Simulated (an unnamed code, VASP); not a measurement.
Given: the input of a run of VASP 6.6.1 on HfN.

Contents of INCAR:

```
SYSTEM = HfN
ALGO = Normal
EDIFF = 1E-7
ENCUT = 520
GGA = PS
ISIF = 2
ISMEAR = -1
LASPH = .True.
LCHARG = .True.
LELF = .True.
LREAL = .False.
LVHAR = .True.
LWAVE = .False.
NBANDS = 23
NELM = 80
PREC = Accurate
SIGMA = 0.05
```

KPOINTS

```
k-points
0
Gamma
  10 10 5
  0 0 0
```

POSCAR

```
HfN
1.0
    3.1339080219      0.0000000000      0.0000000000
   -1.5669540110      2.7140439601      0.0000000000
    0.0000000000      0.0000000000      5.4167677200
Hf N
2 2
Direct
    0.3336620000      0.6541600000      0.2504860000
    0.6614420000      0.3356560000      0.7499240000
    0.0076370000     -0.0035320000      0.4917730000
    0.0046040000      0.0022350000     -0.0066630000
```

Potentials or basis: VASP PAW PBE potentials, release 64 (Hf_pv, N).

The run is started by

```sh
$ cat potpaw_PBE.64/Hf_pv/POTCAR potpaw_PBE.64/N/POTCAR > POTCAR
$ mpirun -np 1 vasp_std > vasp.out
```

Problem. Set up the same calculation for the unnamed code. Potentials there: unnamed-code PAW.

Solution. As run (the cutoff follows the program's own potentials):

The input input.yaml:

```yaml
crystal:
  lattice:
    - [3.1339080219, 0.0, 0.0]
    - [-1.566954011, 2.7140439601, 0.0]
    - [0.0, 0.0, 5.41676772]
  atoms:
    - { symbol: Hf, position: [0.333662, 0.65416, 0.250486] }
    - { symbol: Hf, position: [0.661442, 0.335656, 0.749924] }
    - { symbol: "N", position: [0.007637, -0.003532, 0.491773] }
    - { symbol: "N", position: [0.004604, 0.002235, -0.006663] }
hamiltonian:
  xc: pbesol
  pseudopotentials: { kind: paw }
kpoints:
  mp_grid: { grid: [10, 10, 5] }
scf:
  occupations: { method: fermi_dirac, width: 0.05 }
output:
  forces: true
  stress: true
  eigenvalues: true
```

Potentials or basis: unnamed-code PAW.

Command:

```bash
$ dft run input.yaml --threads 1 --pin off --max-ram 3584MiB --backend cpu --events-out ev --progress --plain --runs-dir out
```

Both were run:

|  | VASP | unnamed code | unnamed code less VASP |
| --- | --- | --- | --- |
| gap on the k mesh at the Fermi level (eV) | none | none | - |
| pressure (GPa) | -4.1 | -2.0 | +2.03 |
| largest component of the traceless stress (GPa) | 0.59 | 0.67 | +0.083 |
| rms of the force components (eV/Å) | 0.296 | 0.298 | +0.0019 |

Atom by atom the forces differ by 0.002 eV/Å (rms over components). A gap of «none» marks a metal or a gap that the smearing closes. The two sets of potentials don't hold the same shells in valence.

Caveats: the PAW data sets were made with another functional, which shifts forces and pressure a little (VASP); the pressure holds a Pulay correction of +0.5 GPa for the finite cutoff (unnamed code); the PAW data sets come from PBE, with cores solved anew for the run's functional, which leaves a small shift of forces and pressure (unnamed code). Spin-orbit coupling is left out, which matters for the levels of Hf.

Time and hardware:

- unnamed code: 21 s of wall time on 1 thread of an Intel Xeon at 2.3 GHz, started by `dft run input.yaml --threads 1 --pin off --max-ram 3584MiB --backend cpu --events-out ev --progress --plain --runs-dir out`.

Each time is that of a single run on a shared host, so it is rough. A run may also have computed things that aren't shown. The unnamed code was a development build. These times show the scale of the cost.
